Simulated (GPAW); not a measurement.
Runs of GPAW 26.7.0 on TiSe2. It takes space group P-3m1 (No. 164, trigonal). Conventional cell: a = 3.536 Å, b = 3.536 Å, c = 6.004 Å, α = 90.00°, β = 90.00°, γ = 120.00°. Around Se (site symmetry 3m) lie 3 Ti at 2.55 Å. Ti (site symmetry -3m) is surrounded by 6 Se at 2.55 Å. 

```csv
task,level,potentials or basis,spin,cell,k mesh,cutoff (eV),smearing,maxiter,band path,band points,spin axis theta (degrees),spin axis phi (degrees),grid spacing,mesh quality,gap on the mesh (eV),pressure (GPa),largest force (eV/Å)
band structure,vdW-DF,"GPAW PAW data sets (gpaw-data 1.2.1), pw","SOC, no magnetisation",as given,6 × 6 × 3,600,fermi-dirac 0.05 eV,150,"GMKGALHA,LM,KH",100,0,0,-,not flagged,-,-,(b)
single point,PBE,"GPAW PAW data sets (gpaw-data 1.2.1), pw",off,as given,9 × 9 × 5,600,fermi-dirac 0.05 eV,150,-,-,-,-,-,not flagged,none,1.4,0.10
relaxation of cell and atoms,revPBE,"the program's PAW data sets (release 1.2.1) made for this functional, pw",off,relaxed,6 × 6 × 3,600,fermi-dirac 0.05 eV,150,-,-,-,-,-,not flagged,none,0.1,0.01
single point,PBE,"GPAW PAW data sets (gpaw-data 1.2.1), pw",off,as given,7 × 7 × 4,500,fermi-dirac 0.05 eV,80,-,-,-,-,-,not flagged,none,1.5,(a)
electron localisation function,BP86,"PAW data sets generated in the run's folder for this functional, pw",off,as given,5 × 5 × 3,510,fermi-dirac 0.01 eV,150,-,-,-,-,-,coarse,none,1.8,0.15
band structure,PBE,"GPAW PAW data sets (gpaw-data 1.2.1), fd",off,as given,6 × 6 × 3,-,fermi-dirac 0.05 eV,150,"GMKGALHA,LM,KH",80,-,-,0.16 Å,not flagged,-,-,(c)
single point,PBE0-1/3,"GPAW PAW data sets (gpaw-data 1.2.1), pw",off,as given,3 × 3 × 2,450,fermi-dirac 0.05 eV,60,-,-,-,-,-,coarse,1.48,-,-
```

Task: Estimate the missing entries.

Result: (a) 0.11; (b) 0.41; (c) 0.13.

Caveats: some runs use coarse meshes; this functional lacks dispersion, which binds the layers, so the pressure and a relaxed spacing across them are unreliable (some runs); the PAW data sets were made with another functional, which shifts forces and pressure a little (some runs); the cutoff is short for stress and forces, so pressures can be off by a GPa or more (some runs); spin-orbit coupling was added after a scalar SCF, so levels and gaps hold it while energy, forces, pressure and moments don't (some runs); this program's spin-orbit splittings come out too wide for heavy elements (some runs); the real-space grid changes only in steps as the cell moves (some runs).

A k mesh can miss the band edges, and rows without SOC leave out spin-orbit coupling on Se.

A gap of «none» marks a metal or a gap under the smearing width.

Run times: 7 timed runs behind this (inputs of 3 atoms) needed 16 s to 28 min of wall time each (median 75 s), on one thread of Arm Neoverse V1 or Arm Neoverse V2. Of these: PBE single point (2 runs), 19 to 41 s each; vdW-DF band structure, 75 s; revPBE cell relaxation, 6.4 min; PBE band structure, 7.3 min; PBE0-1/3 single point, 28 min. This isn't a like-for-like benchmark. The hosts were shared, so the times are rough.
